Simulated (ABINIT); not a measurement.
# ZrS2 (P-3m1) in ABINIT: notebook

Aim: see how the results for ZrS2 move with the level of theory and the settings. Levels: LDA, BLYP, HCTH407, revPBE, RPBE. Tasks: equation of state, band structure.

All numbers are computed with ABINIT 10.8.3 (patched build); they aren't measurements. Logs are shortened: lines on timing, memory, paths and dates and some standing lists are left out, and cuts for length are marked. The log counts tension as positive stress, the text compression.

**Experimental background.**

“Stress-Tuned Optical Transitions in Layered 1T-MX2 (M= Hf, Zr, Sn; X= S, Se) Crystals”, 2022, arxiv:2210.12074 quotes, for a bulk crystal of ZrS2: band gap 1.68 eV (indirect).

The results are compared with them further down.

### 1 Starting point

Symmetry: P-3m1, No. 164, trigonal system. Conventional cell: a = 3.691 Å, b = 3.691 Å, c = 6.041 Å, α = 90.00°, β = 90.00°, γ = 120.00°. Zr (site symmetry -3m) is surrounded by 6 S at 2.57 Å. Around S (site symmetry 3m) lie 3 Zr at 2.57 Å.

The cell is a database's computed one.

### 2 Equation of state, LDA

The input, run.abi:

```
# Datasets: one volume each
ndtset 7
getwfk -1
scalecart1 3*0.9795861087
scalecart2 3*0.9864848297
scalecart3 3*0.9932883884
scalecart4 3*1.0000000000
scalecart5 3*1.0066227096
scalecart6 3*1.0131594038
scalecart7 3*1.0196128224

# Pseudopotentials
pp_dirpath "./"
pseudos "Zr.LDA_PW-JTH.xml, S.LDA_PW-JTH.xml"

# Structure
acell 6.9757020403 6.9757020403 11.4159810467
rprim
     1.0000000000     0.0000000000     0.0000000000
    -0.5000000000     0.8660254038     0.0000000000
     0.0000000000     0.0000000000     1.0000000000
ntypat 2
znucl 40 16
natom 3
typat 1 2 2
xred
     0.0000000000     0.0000000000     0.0000000000
     0.3333333333     0.6666666667     0.2379099700
     0.6666666667     0.3333333333     0.7620900300

# Plane-wave basis
ecut 15.0
pawecutdg 30.0

# k points
kptopt 1
ngkpt 8 8 5
nshiftk 1
shiftk 0.0 0.0 0.0

# Exchange and correlation
ixc 7

# Bands and occupations
nband 16
occopt 3
tsmear 0.05 eV

# SCF cycle
nstep 100
tolvrs 1.0e-9

# Output
iomode 3
prtwf 1
prtden 0
prteig 0
prtebands 0
enunit 1
```

Potentials or basis: JTH PAW LDA v2.0.

Started as:

```
$ abinit run.abi > log 2>&1
```

run.abo:

```text
.Version 10.8.3 of ABINIT
 DATASET    1 : space group P-3 m 1 (#164); Bravais hP (primitive hexag.)
================================================================================
 Values of the parameters that define the memory need for DATASET  1.
     intxc =       0    ionmov =       0      iscf =      17    lmnmax =      18
     lnmax =       6     mgfft =      40  mpssoang =       3    mqgrid =    3001
     natom =       3  nloc_mem =       2    nspden =       1   nspinor =       1
    nsppol =       1      nsym =      12    n1xccc =       1    ntypat =       2
    occopt =       3   xclevel =       1
       mpw =        1271          nfft =       23040          nkpt =          40
 PAW method is used; the additional fine FFT grid is defined by:
   mgfftf=        60    nfftf =     77760
================================================================================
================================================================================
[... 71 lines left out ...]
 DATASET    7 : space group P-3 m 1 (#164); Bravais hP (primitive hexag.)
================================================================================
 Values of the parameters that define the memory need for DATASET  7.
     intxc =       0    ionmov =       0      iscf =      17    lmnmax =      18
     lnmax =       6     mgfft =      45  mpssoang =       3    mqgrid =    3001
     natom =       3  nloc_mem =       2    nspden =       1   nspinor =       1
    nsppol =       1      nsym =      12    n1xccc =       1    ntypat =       2
    occopt =       3   xclevel =       1
       mpw =        1442          nfft =       32805          nkpt =          40
 PAW method is used; the additional fine FFT grid is defined by:
   mgfftf=        60    nfftf =     77760
================================================================================
================================================================================

--------------------------------------------------------------------------------
------------- Echo of variables that govern the present computation ------------
--------------------------------------------------------------------------------
 -outvars: echo values of preprocessed input variables --------
            acell      6.9757020403E+00  6.9757020403E+00  1.1415981047E+01 Bohr
              amu      9.12240000E+01  3.20660000E+01
             ecut      1.50000000E+01 Hartree
           enunit           1
           getwfk          -1
              ixc           7
           jdtset        1    2    3    4    5    6    7
         kptrlatt        8    0    0      0    8    0      0    0    5
          kptrlen1     5.46664065E+01
          kptrlen2     5.50513939E+01
          kptrlen3     5.54310707E+01
          kptrlen4     5.58056163E+01
          kptrlen5     5.61752007E+01
          kptrlen6     5.65399850E+01
          kptrlen7     5.69001220E+01
            natom           3
            nband          16
           ndtset           7
            ngfft1         24      24      40
            ngfft2         24      24      40
            ngfft3         27      27      40
            ngfft4         27      27      40
            ngfft5         27      27      45
            ngfft6         27      27      45
            ngfft7         27      27      45
          ngfftdg          36      36      60
             nkpt          40
            nstep         100
             nsym          12
           ntypat           2
           occopt           3
        pawecutdg      3.00000000E+01 Hartree
           prtden           0
        prtebands           0
           prteig           0
            rprim1     9.7958610870E-01  0.0000000000E+00  0.0000000000E+00
                      -4.8979305435E-01  8.4834645534E-01  0.0000000000E+00
                       0.0000000000E+00  0.0000000000E+00  9.7958610870E-01
            rprim2     9.8648482970E-01  0.0000000000E+00  0.0000000000E+00
                      -4.9324241485E-01  8.5432092298E-01  0.0000000000E+00
                       0.0000000000E+00  0.0000000000E+00  9.8648482970E-01
            rprim3     9.9328838840E-01  0.0000000000E+00  0.0000000000E+00
                      -4.9664419420E-01  8.6021297765E-01  0.0000000000E+00
                       0.0000000000E+00  0.0000000000E+00  9.9328838840E-01
            rprim4     1.0000000000E+00  0.0000000000E+00  0.0000000000E+00
                      -5.0000000000E-01  8.6602540380E-01  0.0000000000E+00
                       0.0000000000E+00  0.0000000000E+00  1.0000000000E+00
            rprim5     1.0066227096E+00  0.0000000000E+00  0.0000000000E+00
                      -5.0331135480E-01  8.7176083856E-01  0.0000000000E+00
                       0.0000000000E+00  0.0000000000E+00  1.0066227096E+00
            rprim6     1.0131594038E+00  0.0000000000E+00  0.0000000000E+00
                      -5.0657970190E-01  8.7742178179E-01  0.0000000000E+00
                       0.0000000000E+00  0.0000000000E+00  1.0131594038E+00
            rprim7     1.0196128224E+00  0.0000000000E+00  0.0000000000E+00
                      -5.0980641120E-01  8.8301060624E-01  0.0000000000E+00
                       0.0000000000E+00  0.0000000000E+00  1.0196128224E+00
          spgroup         164
           tolvrs      1.00000000E-09
           tsmear      1.83746611E-03 Hartree
            typat      1  2  2
           useylm           1
           xangst1     0.0000000000E+00  0.0000000000E+00  0.0000000000E+00
                      -6.6909941758E-17  2.0877141995E+00  1.4078929423E+00
                       1.8080135326E+00  1.0438570998E+00  4.5098621743E+00
           xangst2     0.0000000000E+00  0.0000000000E+00  0.0000000000E+00
                      -3.0238304336E-16  2.1024168966E+00  1.4178080079E+00
                       1.8207464418E+00  1.0512084483E+00  4.5416228135E+00
           xangst3     0.0000000000E+00  0.0000000000E+00  0.0000000000E+00
                       8.8822059843E-17  2.1169167818E+00  1.4275863033E+00
                       1.8333037107E+00  1.0584583909E+00  4.5729453401E+00
           xangst4     0.0000000000E+00  0.0000000000E+00  0.0000000000E+00
                      -5.0148324112E-17  2.1312207074E+00  1.4372324492E+00
                       1.8456912736E+00  1.0656103537E+00  4.6038445567E+00
           xangst5     0.0000000000E+00  0.0000000000E+00  0.0000000000E+00
                       3.0447436648E-17  2.1453351632E+00  1.4467508224E+00
                       1.8579147510E+00  1.0726675816E+00  4.6343344822E+00
           xangst6     0.0000000000E+00  0.0000000000E+00  0.0000000000E+00
                       9.1308209801E-18  2.1592663013E+00  1.4561455714E+00
[... 10 lines left out ...]
            xcart3     0.0000000000E+00  0.0000000000E+00  0.0000000000E+00
                       1.6784936704E-16  4.0003929489E+00  2.6977471343E+00
                       3.4644419188E+00  2.0001964744E+00  8.6416142816E+00
            xcart4     0.0000000000E+00  0.0000000000E+00  0.0000000000E+00
                      -9.4766598245E-17  4.0274234508E+00  2.7159757083E+00
                       3.4878510202E+00  2.0137117254E+00  8.7000053384E+00
            xcart5     0.0000000000E+00  0.0000000000E+00  0.0000000000E+00
                       5.7537316501E-17  4.0540959068E+00  2.7339628267E+00
                       3.5109500446E+00  2.0270479534E+00  8.7576229472E+00
            xcart6     0.0000000000E+00  0.0000000000E+00  0.0000000000E+00
                       1.7254750957E-17  4.0804219423E+00  2.7517163294E+00
                       3.5337490601E+00  2.0402109711E+00  8.8144922217E+00
            xcart7     0.0000000000E+00  0.0000000000E+00  0.0000000000E+00
                      -8.2108834035E-17  4.1064125917E+00  2.7692436576E+00
                       3.5562576228E+00  2.0532062958E+00  8.8706369979E+00
             xred      0.0000000000E+00  0.0000000000E+00  0.0000000000E+00
                       3.3333333333E-01  6.6666666667E-01  2.3790997000E-01
                       6.6666666667E-01  3.3333333333E-01  7.6209003000E-01
            znucl       40.00000   16.00000

================================================================================

 chkinp: Checking input parameters for consistency, jdtset=   1.

 chkinp: Checking input parameters for consistency, jdtset=   2.
[... 40 lines left out ...]
 getcut: wavevector=  0.0000  0.0000  0.0000  ngfft=  36  36  60
         ecut(hartree)=     30.000   => boxcut(ratio)=   2.13671

--- Pseudopotential description ------------------------------------------------
- pspini: atom type   1  psp file is ./Zr.LDA_PW-JTH.xml
 Pseudopotential format is: paw10
 basis_size (lnmax)=  6 (lmn_size= 18), orbitals=   0   0   1   1   2   2
 Spheres core radius: rc_sph= 2.22030268
 Shapefunction is BESSEL type: shapef(r,l)=aa(1,l)*jl(q(1,l)*r)+aa(2,l)*jl(q(2,l)*r)
 Radius for shape functions =  2.22030268
 Compensation charge density is not taken into account in XC energy/potential

- pspini: atom type   2  psp file is ./S.LDA_PW-JTH.xml
 Pseudopotential format is: paw10
 basis_size (lnmax)=  4 (lmn_size=  8), orbitals=   0   0   1   1
 Spheres core radius: rc_sph= 1.90380259
 Shapefunction is SIN type: shapef(r)=[sin(pi*r/rshp)/(pi*r/rshp)]**2
 Radius for shape functions =  1.40128485
 Compensation charge density is not taken into account in XC energy/potential

   5.06431201E+02                                ecore*ucvol(ha*bohr**3)
--------------------------------------------------------------------------------

[... 1282 lines left out ...]
-Cartesian components of stress tensor (GPa)         [Pressure= -8.9504E+00 GPa]
- sigma(1 1)=  9.77009264E+00  sigma(3 2)=  0.00000000E+00
- sigma(2 2)=  9.77009264E+00  sigma(3 1)=  0.00000000E+00
- sigma(3 3)=  7.31103885E+00  sigma(2 1)=  0.00000000E+00

== END DATASET(S) ==============================================================
================================================================================

 -outvars: echo values of variables after computation  --------
            acell      6.9757020403E+00  6.9757020403E+00  1.1415981047E+01 Bohr
           etotal1    -6.8587484263E+01
           etotal2    -6.8587512369E+01
           etotal3    -6.8586891689E+01
           etotal4    -6.8585681045E+01
           etotal5    -6.8583936120E+01
           etotal6    -6.8581728638E+01
           etotal7    -6.8579086508E+01
            fcart1     5.2539668997E-29 -9.1001376114E-29 -5.7824115866E-19
                       5.2539668997E-29 -9.1001376114E-29  8.1374245501E-03
                      -1.0507933799E-28  1.8200275223E-28 -8.1374245501E-03
            fcart2    -1.0434449341E-28  3.0121660678E-28  2.8912057933E-19
                      -2.6086123352E-28 -6.9279819560E-28  3.0474448272E-03
                       3.6520572693E-28  3.9158158882E-28 -3.0474448272E-03
            fcart3     1.5544467399E-28 -2.9915341457E-29 -0.0000000000E+00
                      -3.1088934798E-28 -1.1966136583E-28 -1.4372475996E-03
                       1.5544467399E-28  1.4957670729E-28  1.4372475996E-03
            fcart4    -2.0586851962E-28  2.3771649044E-28 -0.0000000000E+00
[... 52 lines left out ...]
           xangst3     0.0000000000E+00  0.0000000000E+00  0.0000000000E+00
                       8.8822059843E-17  2.1169167818E+00  1.4275863033E+00
                       1.8333037107E+00  1.0584583909E+00  4.5729453401E+00
           xangst4     0.0000000000E+00  0.0000000000E+00  0.0000000000E+00
                      -5.0148324112E-17  2.1312207074E+00  1.4372324492E+00
                       1.8456912736E+00  1.0656103537E+00  4.6038445567E+00
           xangst5     0.0000000000E+00  0.0000000000E+00  0.0000000000E+00
                       3.0447436648E-17  2.1453351632E+00  1.4467508224E+00
                       1.8579147510E+00  1.0726675816E+00  4.6343344822E+00
           xangst6     0.0000000000E+00  0.0000000000E+00  0.0000000000E+00
                       9.1308209801E-18  2.1592663013E+00  1.4561455714E+00
                       1.8699794704E+00  1.0796331506E+00  4.6644284062E+00
           xangst7     0.0000000000E+00  0.0000000000E+00  0.0000000000E+00
                      -4.3450123755E-17  2.1730199606E+00  1.4654206340E+00
                       1.8818904888E+00  1.0865099803E+00  4.6941389423E+00
             xred      0.0000000000E+00  0.0000000000E+00  0.0000000000E+00
                       3.3333333333E-01  6.6666666667E-01  2.3790997000E-01
                       6.6666666667E-01  3.3333333333E-01  7.6209003000E-01
 Calculation completed.
```

Run time: 2.2 min. Hardware: 1 thread of Intel Xeon Platinum 8488C (Sapphire Rapids), shared host; peak memory 0.13 GiB.

Results:

| Quantity | Value |
| --- | --- |
| Equilibrium volume | 22.59 Å³/atom (rough: see the caveat) |
| Bulk modulus at fixed shape and positions | 100 GPa (rough) |

Energy against volume, from the lowest point:
```
volume (Å³/atom)  energy (meV/atom)
          22.337               0.25
          22.813               0.00
          23.288               5.63
          23.763              16.61
          24.238              32.44
          24.714              52.46
          25.189              76.43
```

Caveat: the cutoff is too short for stress, so the log's stress isn't used; pressures at fixed basis lie under the slope of the energies; the cell was scaled at fixed shape and fractional positions, which overstates the stiffness of a crystal with free parameters, most of all of layers and chains; the fit is rough or its minimum lies at the end of the range.

### 3 Band structure, BLYP

The input, run.abi:

```
# Datasets: ground state, then fixed potential
ndtset 2

# Pseudopotentials
pp_dirpath "./"
pseudos "Zr.GGA_PBE-JTH.xml, S.GGA_PBE-JTH.xml"

# Structure
acell 3.6913825498 3.6913825498 6.04107701 Angstrom
rprim
     1.0000000000     0.0000000000     0.0000000000
    -0.5000000000     0.8660254038     0.0000000000
     0.0000000000     0.0000000000     1.0000000000
ntypat 2
znucl 40 16
natom 3
typat 1 2 2
xred
     0.0000000000     0.0000000000     0.0000000000
     0.3333333333     0.6666666667     0.2379099700
     0.6666666667     0.3333333333     0.7620900300

# Plane-wave basis
ecut 20.0
pawecutdg 40.0

# Exchange and correlation
ixc -106131

# Bands and occupations
occopt 3
tsmear 0.00183747

# SCF cycle
nstep 100

# Output
iomode 3
prtwf 0
prteig 0
prtebands 0
enunit 1
prtden1 1

# Dataset 1
kptopt1 1
ngkpt1 8 8 5
nshiftk1 1
shiftk1 0.0 0.0 0.0
nband1 16
tolvrs1 1.0e-9

# Dataset 2: bands along G-M-K-G-A-L-H-A
iscf2 -2
getden2 1
nband2 22
nbdbuf2 4
tolwfr2 1.0e-11
kptopt2 -7
ndivsm2 6
prteig2 1
kptbounds2
     0.0000000000     0.0000000000     0.0000000000
     0.5000000000     0.0000000000     0.0000000000
     0.3333333333     0.3333333333     0.0000000000
     0.0000000000     0.0000000000     0.0000000000
     0.0000000000     0.0000000000     0.5000000000
     0.5000000000     0.0000000000     0.5000000000
     0.3333333333     0.3333333333     0.5000000000
     0.0000000000     0.0000000000     0.5000000000
```

Potentials or basis: JTH PAW PBE v2.0.

Started as:

```
$ abinit run.abi > log 2>&1
```

run.abo:

```text
.Version 10.8.3 of ABINIT
 DATASET    1 : space group P-3 m 1 (#164); Bravais hP (primitive hexag.)
================================================================================
 Values of the parameters that define the memory need for DATASET  1.
     intxc =       0    ionmov =       0      iscf =      17    lmnmax =      18
     lnmax =       6     mgfft =      48  mpssoang =       3    mqgrid =    3251
     natom =       3  nloc_mem =       2    nspden =       1   nspinor =       1
    nsppol =       1      nsym =      12    n1xccc =       1    ntypat =       2
    occopt =       3   xclevel =       2
       mpw =        2071          nfft =       43200          nkpt =          40
 PAW method is used; the additional fine FFT grid is defined by:
   mgfftf=        72    nfftf =    115200
================================================================================
================================================================================

 DATASET    2 : space group P-3 m 1 (#164); Bravais hP (primitive hexag.)
[... 1198 lines left out ...]

== END DATASET(S) ==============================================================
================================================================================

 -outvars: echo values of variables after computation  --------
            acell      6.9757020451E+00  6.9757020451E+00  1.1415981054E+01 Bohr
           etotal1    -6.8263344692E+01
            fcart1    -5.1467129870E-29 -2.9714561284E-29 -0.0000000000E+00
                       2.5733564935E-28  1.4857280642E-28  5.2196447436E-03
                      -2.0586851948E-28 -1.1885824514E-28 -5.2196447436E-03
            rprim      1.0000000000E+00  0.0000000000E+00  0.0000000000E+00
                      -5.0000000000E-01  8.6602540380E-01  0.0000000000E+00
                       0.0000000000E+00  0.0000000000E+00  1.0000000000E+00
           strten1    -1.4799373818E-04 -1.4799373826E-04 -1.2479516761E-04
                       0.0000000000E+00  0.0000000000E+00  0.0000000000E+00
           xangst      0.0000000000E+00  0.0000000000E+00  0.0000000000E+00
                       2.8185639222E-17  2.1312207088E+00  1.4372324502E+00
                       1.8456912749E+00  1.0656103544E+00  4.6038445598E+00
             xred      0.0000000000E+00  0.0000000000E+00  0.0000000000E+00
                       3.3333333333E-01  6.6666666667E-01  2.3790997000E-01
                       6.6666666667E-01  3.3333333333E-01  7.6209003000E-01
 Calculation completed.
```

Wall time 79 s (1 thread of Intel Xeon Platinum 8488C (Sapphire Rapids), shared host); peak memory 0.15 GiB.

Results:

```
Free energy                                           : -1857.5402 eV
Pressure                                              : 4.1 GPa
Largest force                                         : 0.268 eV/Å
Band gap on the k mesh                                : 1.09 eV, indirect (least direct gap 1.64 eV)
Band gap along the path                               : 1.06 eV, indirect (least direct gap 1.64 eV)
Valence electrons inside the program's atomic spheres : Zr 8.92; S 3.63
```

Forces in eV/Å, atoms in the order of the input:
```
Zr   0.000  0.000  0.000
S    0.000  0.000  0.268
S    0.000  0.000 -0.268
```

Levels at the corners of the path, in eV from the valence-band top:
```tsv
point	band 8	band 9	band 10	band 11	band 12	band 13	band 14	band 15	band 16	band 17
Γ	-2.74	-2.74	-0.09	-0.09	-0.04	1.59	1.59	2.42	4.96	4.96
M	-2.48	-2.43	-2.30	-1.62	-1.14	1.23	3.19	3.46	5.62	5.88
K	-3.19	-3.19	-1.93	-1.93	-1.38	2.21	3.15	3.15	4.96	4.96
Γ	-2.74	-2.74	-0.09	-0.09	-0.04	1.59	1.59	2.42	4.96	4.96
A	-2.72	-2.72	-1.57	-0.19	-0.19	1.57	1.57	2.74	5.25	5.25
L	-2.97	-2.54	-2.17	-0.95	-0.76	1.06	3.18	3.46	5.24	6.07
H	-3.30	-2.98	-1.80	-1.72	-1.72	2.29	2.92	2.92	5.47	5.47
A	-2.72	-2.72	-1.57	-0.19	-0.19	1.57	1.57	2.74	5.25	5.25
```

Caveat: the PAW data sets were made with another functional, which shifts forces and pressure a little; this functional lacks dispersion, which binds the layers, so the pressure and a relaxed spacing across them are unreliable.

(Part 1 of 2 ends here.)
